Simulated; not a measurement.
## MoS2 under changes of volume

One of the cells (50.735 Å³/atom); the others are scaled copies at fixed shape and fractional positions:

```
Mo S
1.0
     3.18413    0.00000    0.00000
    -1.59206    2.75753    0.00000
     0.00000    0.00000   17.33460
Mo S
1 2
Direct
  0.00000 0.00000 0.00000
  0.33333 0.66667 0.91051
  0.33333 0.66667 0.08949
```

```yaml
Program: an electronic-structure code
Functional: r2SCAN
Potentials_or_basis: all-electron LAPW, scalar-relativistic
Cutoff: 241 eV (chosen from the basis error)
Basis_error_allowed: 0.002 eV/atom
k_mesh: 10 × 10 × 2
Occupations: fermi-dirac, width 0.05 eV
Spin: no spin polarisation
```

```tsv
volume (Å³/atom)	energy over the lowest point (meV/atom)	gap on the mesh (eV)	largest force (eV/Å)
47.690	34.31	2.00	1.166
48.705	?	?	?
49.720	3.63	1.87	0.371
50.735	0.00	1.82	0.018
51.749	3.12	1.76	0.309
52.764	12.30	1.71	0.611
53.779	26.93	1.66	0.890
```

Task: What does the run at 48.705 Å³/atom give?

Result: Energy over the lowest point 14.79 meV/atom; gap on the mesh 1.94 eV; largest force 0.753 eV/Å.

Worked out: A Birch-Murnaghan fit of order 3 (a polynomial in V^(-2/3)) to the other rows has its minimum at 50.76 Å³/atom with B0 = V·E''(V) = 53 GPa and B' = 4.4 at fixed shape and positions, which overstates the stiffness. It gives 14.78 meV/atom at 48.705 Å³/atom, against the run's 14.79. A straight line through the other rows of the gap, of slope -2.82 eV per unit of ln V, gives 1.94 eV, against the run's 1.94.

Energies are extrapolated to zero smearing.

A mesh can miss the band edges. Spin-orbit coupling on Mo is left out.

Timing: 7 timed runs behind this (r2SCAN single point; inputs of 3 atoms) took 30 to 32 s of wall time each (median 32 s), on 2 threads of Arm Neoverse V2. Launch command: `dft run input.yaml --threads 2 --pin off --max-ram 8192MiB --backend cpu --events-out ev --progress --plain --runs-dir out`. The hosts were shared, so the times are rough. The program was a development build.
